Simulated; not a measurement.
Sc2S3O12, one structure, two calculations

Cell: a Materials Project structure (computed, not necessarily an observed phase).

```yaml
crystal:
  lattice:
    - [4.38922, 2.53412, 7.55379]
    - [-4.38922, 2.53412, 7.55379]
    - [0.00000, -5.06823, 7.55379]
  atoms:
    - { symbol: Sc, position: [0.14411, 0.14411, 0.14411] }
    - { symbol: Sc, position: [0.85589, 0.85589, 0.85589] }
    - { symbol: Sc, position: [0.35589, 0.35589, 0.35589] }
    - { symbol: Sc, position: [0.64411, 0.64411, 0.64411] }
    - { symbol: S, position: [0.03655, 0.46345, 0.75000] }
    - { symbol: S, position: [0.46345, 0.75000, 0.03655] }
    - { symbol: S, position: [0.75000, 0.03655, 0.46345] }
    - { symbol: S, position: [0.96345, 0.53655, 0.25000] }
    - { symbol: S, position: [0.25000, 0.96345, 0.53655] }
    - { symbol: S, position: [0.53655, 0.25000, 0.96345] }
    - { symbol: O, position: [0.22769, 0.99150, 0.37427] }
    - { symbol: O, position: [0.37427, 0.22769, 0.99150] }
    - { symbol: O, position: [0.99150, 0.37427, 0.22769] }
    - { symbol: O, position: [0.77231, 0.00850, 0.62573] }
    - { symbol: O, position: [0.62573, 0.77231, 0.00850] }
    - { symbol: O, position: [0.00850, 0.62573, 0.77231] }
    - { symbol: O, position: [0.27231, 0.12573, 0.50850] }
    - { symbol: O, position: [0.50850, 0.27231, 0.12573] }
    - { symbol: O, position: [0.12573, 0.50850, 0.27231] }
    - { symbol: O, position: [0.72769, 0.87427, 0.49150] }
    - { symbol: O, position: [0.06369, 0.29850, 0.91382] }
    - { symbol: O, position: [0.29850, 0.91382, 0.06369] }
    - { symbol: O, position: [0.91382, 0.06369, 0.29850] }
    - { symbol: O, position: [0.93631, 0.70150, 0.08618] }
    - { symbol: O, position: [0.70150, 0.08618, 0.93631] }
    - { symbol: O, position: [0.08618, 0.93631, 0.70150] }
    - { symbol: O, position: [0.20150, 0.43631, 0.58618] }
    - { symbol: O, position: [0.43631, 0.58618, 0.20150] }
    - { symbol: O, position: [0.58618, 0.20150, 0.43631] }
    - { symbol: O, position: [0.79850, 0.56369, 0.41382] }
    - { symbol: O, position: [0.56369, 0.41382, 0.79850] }
    - { symbol: O, position: [0.41382, 0.79850, 0.56369] }
    - { symbol: O, position: [0.87427, 0.49150, 0.72769] }
    - { symbol: O, position: [0.49150, 0.72769, 0.87427] }
```

Atom numbers follow the list; atoms alike are taken as one site, whose name carries the number of the first.

First run. Computed with an electronic-structure code: DFT, PBE, plane waves and PAW, scalar-relativistic, 420 eV cutoff, Γ-centred 3×3×3 k-points, Fermi–Dirac smearing 0.02 eV.

| site | atom | V_zz (10²¹ V/m²) | η |
| --- | --- | --- | --- |
| Sc | 1 | 0.42 | 0.00 |
| S | 5 | 0.90 | 0.17 |
| O11 | 11 | 13.50 | 0.02 |
| O21 | 21 | 13.41 | 0.04 |

Second run. The same atoms and settings, except that the cutoff is 350 eV.

(1) What does the second run give?

## Answers

(1) 

| site | atom | V_zz | η | change of V_zz |
| --- | --- | --- | --- | --- |
| Sc | 1 | 0.41 | 0.00 | -0.01 |
| S | 5 | 0.90 | 0.17 | 0.00 |
| O11 | 11 | 13.32 | 0.02 | -0.18 |
| O21 | 21 | 13.23 | 0.04 | -0.18 |

The largest change of V_zz is on O21, from 13.41 to 13.23. In per cent, |V_zz| changes by 0 on S, -1 on O (all sites that start above 0.5).

At this cell the PBE pressure is 5 GPa, so with PBE the cell would grow if it were relaxed. The entry's cell may itself be off. The largest force is 1.1 eV/Å, so the atoms aren't at the calculated equilibrium and relaxing them would move these values.

Timing: of two timed runs behind this (inputs of 34 atoms), the shorter took 41 s of wall time and the longer 58 s, on one thread of Arm Neoverse V2. Launch command: `dft run input.yaml --threads 1 --pin off --max-ram 2560MiB --backend cpu --events-out ev --progress --plain --runs-dir out`. The hosts were shared with other jobs. The program was a development build.
